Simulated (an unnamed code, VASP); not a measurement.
**Two plane-wave programs on TlCl**

File INCAR:

```
  ALGO = Normal
  EDIFF = 1E-7
  ENCUT = 520
  GGA = PE
  ISIF = 2
  ISMEAR = -1
  LASPH = True
  LCHARG = False
  LREAL = False
  LWAVE = False
  NBANDS = 17
  NELM = 80
  PREC = Accurate
  SIGMA = 0.05
```

Contents of KPOINTS:

```
k-points
0
Gamma
  7 7 7
```

The input POSCAR:

```
TlCl
1.0
    0.0000000000      3.2195507644      3.2195507644
    3.2195507644      0.0000000000      3.2195507644
    3.2195507644      3.2195507644      0.0000000000
Tl Cl
1 1
Direct
   -0.0013320000      0.0077330000     -0.0123860000
    0.5064210000      0.5032710000      0.4941530000
```

File input.yaml:

```yaml
crystal:
  lattice:
    - [0.0, 3.2195507644, 3.2195507644]
    - [3.2195507644, 0.0, 3.2195507644]
    - [3.2195507644, 3.2195507644, 0.0]
  atoms:
    - { symbol: Tl, position: [-0.001332, 0.007733, -0.012386] }
    - { symbol: Cl, position: [0.506421, 0.503271, 0.494153] }
hamiltonian:
  xc: pbe
  pseudopotentials: { kind: paw }
kpoints:
  mp_grid: { grid: [7, 7, 7] }
scf:
  occupations: { method: fermi_dirac, width: 0.05 }
output:
  forces: true
  stress: true
  eigenvalues: true
  write_density: true
  write_potential: true
  elf: true
  volumetric_format: npy
```

Change from the starting cell: atoms moved at random, drawn with an rms of 0.05 Å.

Alike in both runs: task single point; functional PBE; k mesh 7 × 7 × 7; occupations fermi-dirac, width 0.05 eV; no spin polarisation.

```csv
,VASP,unnamed code
version,VASP 6.6.1,unnamed code
potentials or method,"VASP PAW PBE potentials, release 64 (Tl_d, Cl)",unnamed-code PAW
plane-wave cutoff (eV),520,420
valence electrons in the cell,20,20
```

The unnamed code gave:

* gap on the k mesh at the Fermi level (eV): 2.72
* least direct gap on the mesh (eV): 2.72
* pressure (GPa): 0.9
* rms of the force components (eV/Å): 0.017

Q: What did VASP give for the same quantities?

A: gap on the k mesh at the Fermi level (eV): 2.72; least direct gap on the mesh (eV): 2.72; pressure (GPa): 0.8; rms of the force components (eV/Å): 0.017.

Atom by atom the forces differ by 0.000 eV/Å (rms over components). With one functional, cell and mesh, what is left measures potentials, basis and numerics.

Caveats: spin-orbit coupling is left out, which as a rule narrows the gap of such compounds by several tenths of an eV; an odd mesh through Γ misses points on the zone boundary, where band edges often lie (VASP); odd divisions of the mesh miss points on the zone boundary, where band edges often lie, so the gap on the mesh can be too wide (unnamed code).

Time and hardware:

- unnamed code: 9.9 s of wall time on 2 threads of an Arm Neoverse V1, started by `dft run input.yaml --threads 2 --pin off --max-ram 5120MiB --backend cpu --events-out ev --progress --plain --runs-dir out`.

Each time is that of a single run on a shared host, so it is rough. A time includes anything else that the run computed. The unnamed code was a development build. These times show the scale of the cost.
